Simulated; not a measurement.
**Why doesn't this MgO calculation finish?**

System: MgO, a measured crystal structure (space group Fm-3m); the cell holds 2 atoms. The computed pressure is over 10 GPa in size, so the cell is far from the computed equilibrium volume. Source: COD entry 9006782, which need not be the ambient phase.

These are results of DFT, PBE, PAW, plane waves, scalar-relativistic, not measurements.

```yaml
crystal:
  lattice:
    - [0.0, 2.204, 2.204]
    - [2.204, 0.0, 2.204]
    - [2.204, 2.204, 0.0]
  atoms:
    - { symbol: Mg, position: [0.0, 0.0, 0.0] }
    - { symbol: O, position: [0.5, 0.5, 0.5] }
hamiltonian:
  xc: pbe
  pseudopotentials: { kind: paw }
basis:
  ecutwfc: 420
kpoints:
  mp_grid: { grid: [8, 8, 8] }
scf:
  occupations: { method: gaussian, width: 0.02 }
  lower_state_search: "off"
  algorithm: density_mixing
  max_iter: 70
  mixing: { algorithm: anderson, ndim: 1, beta: 0.7, preconditioner: none }
output:
  forces: true
  stress: true
```

The starting density is a sum of atomic densities corrected by a trained network, so it is already close to self-consistency.

Gaps of semilocal functionals run low against measured ones.

Command:
```sh
dft run input.yaml --threads 2 --pin off --max-ram 5120MiB --backend cpu --events-out ev --progress --plain --runs-dir out
```

Time: 2.6 s on 2 threads of Arm Neoverse V2, with other jobs on the host, peak memory 0.22 GiB.

```
SCF iter   1: F=—  HF=-2494.044021 eV  |F-HF|=—  |Δ(HF+E_count)|=         —  Δρ=1.26e-3  dr2=2.94e-4  ethr=1.77e-3  ⟨swp⟩=6.0  Hψ=2065  notcnv=0
SCF iter   2: F=—  HF=-2494.044372 eV  |F-HF|=—  |Δ(HF+E_count)|=   3.51e-4  Δρ=2.25e-3  dr2=8.41e-4  ethr=1.84e-6  ⟨swp⟩=2.7  Hψ=948  notcnv=0
SCF iter   3: F=—  HF=-2494.044483 eV  |F-HF|=—  |Δ(HF+E_count)|=   1.11e-4  Δρ=2.68e-3  dr2=1.19e-3  ethr=1.84e-6  ⟨swp⟩=2.0  Hψ=576  notcnv=0
SCF iter   4: F=—  HF=-2494.044619 eV  |F-HF|=—  |Δ(HF+E_count)|=   1.36e-4  Δρ=3.17e-3  dr2=1.67e-3  ethr=1.84e-6  ⟨swp⟩=2.0  Hψ=576  notcnv=0
SCF iter   5: F=—  HF=-2494.044811 eV  |F-HF|=—  |Δ(HF+E_count)|=   1.92e-4  Δρ=3.76e-3  dr2=2.35e-3  ethr=1.84e-6  ⟨swp⟩=2.0  Hψ=580  notcnv=0
SCF iter   6: F=—  HF=-2494.045078 eV  |F-HF|=—  |Δ(HF+E_count)|=   2.67e-4  Δρ=4.46e-3  dr2=3.32e-3  ethr=1.84e-6  ⟨swp⟩=2.0  Hψ=581  notcnv=0
SCF iter   7: F=—  HF=-2494.045461 eV  |F-HF|=—  |Δ(HF+E_count)|=   3.83e-4  Δρ=5.30e-3  dr2=4.67e-3  ethr=1.84e-6  ⟨swp⟩=2.9  Hψ=695  notcnv=0
SCF iter   8: F=—  HF=-2494.045986 eV  |F-HF|=—  |Δ(HF+E_count)|=   5.26e-4  Δρ=6.29e-3  dr2=6.59e-3  ethr=1.84e-6  ⟨swp⟩=3.3  Hψ=745  notcnv=0
SCF iter   9: F=—  HF=-2494.046755 eV  |F-HF|=—  |Δ(HF+E_count)|=   7.68e-4  Δρ=7.47e-3  dr2=9.28e-3  ethr=1.84e-6  ⟨swp⟩=3.6  Hψ=783  notcnv=0
SCF iter  10: F=—  HF=-2494.047797 eV  |F-HF|=—  |Δ(HF+E_count)|=   1.04e-3  Δρ=8.87e-3  dr2=1.31e-2  ethr=1.84e-6  ⟨swp⟩=3.5  Hψ=843  notcnv=0
[... 50 iterations left out ...]
SCF iter  61: F=—  HF=-2516.026183 eV  |F-HF|=—  |Δ(HF+E_count)|=    3.12e0  Δρ=6.19e-1  dr2=6.33e1  ethr=1.84e-6  ⟨swp⟩=6.4  Hψ=1999  notcnv=0
SCF iter  62: F=—  HF=-2512.905768 eV  |F-HF|=—  |Δ(HF+E_count)|=    3.12e0  Δρ=6.19e-1  dr2=6.33e1  ethr=1.84e-6  ⟨swp⟩=7.0  Hψ=1889  notcnv=0
SCF iter  63: F=—  HF=-2516.027297 eV  |F-HF|=—  |Δ(HF+E_count)|=    3.12e0  Δρ=6.19e-1  dr2=6.33e1  ethr=1.84e-6  ⟨swp⟩=6.4  Hψ=1991  notcnv=0
SCF iter  64: F=—  HF=-2512.906384 eV  |F-HF|=—  |Δ(HF+E_count)|=    3.12e0  Δρ=6.19e-1  dr2=6.33e1  ethr=1.84e-6  ⟨swp⟩=7.0  Hψ=1891  notcnv=0
SCF iter  65: F=—  HF=-2516.027953 eV  |F-HF|=—  |Δ(HF+E_count)|=    3.12e0  Δρ=6.19e-1  dr2=6.33e1  ethr=1.84e-6  ⟨swp⟩=6.5  Hψ=1993  notcnv=0
SCF iter  66: F=—  HF=-2512.906811 eV  |F-HF|=—  |Δ(HF+E_count)|=    3.12e0  Δρ=6.19e-1  dr2=6.33e1  ethr=1.84e-6  ⟨swp⟩=6.9  Hψ=1878  notcnv=0
SCF iter  67: F=—  HF=-2516.028129 eV  |F-HF|=—  |Δ(HF+E_count)|=    3.12e0  Δρ=6.19e-1  dr2=6.33e1  ethr=1.84e-6  ⟨swp⟩=6.5  Hψ=2002  notcnv=0
SCF iter  68: F=—  HF=-2512.906949 eV  |F-HF|=—  |Δ(HF+E_count)|=    3.12e0  Δρ=6.19e-1  dr2=6.33e1  ethr=1.84e-6  ⟨swp⟩=1.0  Hψ=2342  notcnv=0
SCF iter  69: F=—  HF=-2516.028895 eV  |F-HF|=—  |Δ(HF+E_count)|=    3.12e0  Δρ=6.19e-1  dr2=6.33e1  ethr=1.84e-6  ⟨swp⟩=1.2  Hψ=2516  notcnv=0
SCF iter  70: F=—  HF=-2512.907237 eV  |F-HF|=—  |Δ(HF+E_count)|=    3.12e0  Δρ=6.19e-1  dr2=6.33e1  ethr=1.84e-6  ⟨swp⟩=1.0  Hψ=2360  notcnv=0
did not converge after 70 iterations: dr2 = 6.33e1 (threshold 1.00e-7), under the density mixer `anderson` [...]
```

Task: Diagnose the failure and say what to change.

Result: The run falls into a cycle of 2 steps and the residual stays around 6e+01 eV: the energy estimate swings by 3.1 eV, as each step overshoots and the next one undoes it. The setting at fault is “linear mixing, β 0.7, no preconditioner”: with the default settings (MSR1 mixing, preconditioner none) the same cell converges in 6 iterations, with a gap of 3.53 eV on the k-mesh. Simple mixing is stable only while β stays under 2 divided by the largest eigenvalue of the (preconditioned) dielectric matrix; here it overshoots. Changes that cure it: a switch to direct minimisation allowed after 20 iterations, with a limit of 70 (25 iterations); mixing history raised to 8 (5 iterations); Kerker preconditioner added (6 iterations); β lowered to 0.175 (13 iterations).
